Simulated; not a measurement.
**SrC2: computed properties**

The calculation used DFT PBE, scalar-relativistic, plane waves, PAW.

Settings: cutoff 420 eV, Γ-centred mesh 10×10×10 on the computed 3-atom cell, Gaussian smearing of 0.02 eV; no spin polarisation.

The structure is relaxed at this level of theory with its symmetry kept. Whether it is the stable form of this composition wasn't checked.

Space group I4/mmm (No. 139). a = 4.123 Å, b = 4.123 Å, c = 6.806 Å, α = 90.00°, β = 90.00°, γ = 90.00°
```csv
atom,site,symmetry,x,y,z
Sr,2a,4/mmm,0.0000,0.0000,0.0000
C,4e,4mm,0.0000,0.0000,0.4073
```

| Property | Result |
| --- | --- |
| Space group | I4/mmm (No. 139) |
| Volume per atom | 19.28 Å³ |
| Formation energy from the elements' standard states (uncorrected) | +0.021 eV/atom |
| Kohn–Sham band gap | 1.69 eV |
| Löwdin character of the top 1 eV of the valence band | C 2p 72 %, C 2s 18 %, unprojected 5 % |

Run times: 3 timed runs behind this took 2.5 to 43 s of wall time each, on one thread of Intel Xeon Platinum 8488C (Sapphire Rapids), where recorded. For example: PBE single point, 43 s. Some hosts were shared, so the times are rough. The program was a development build.
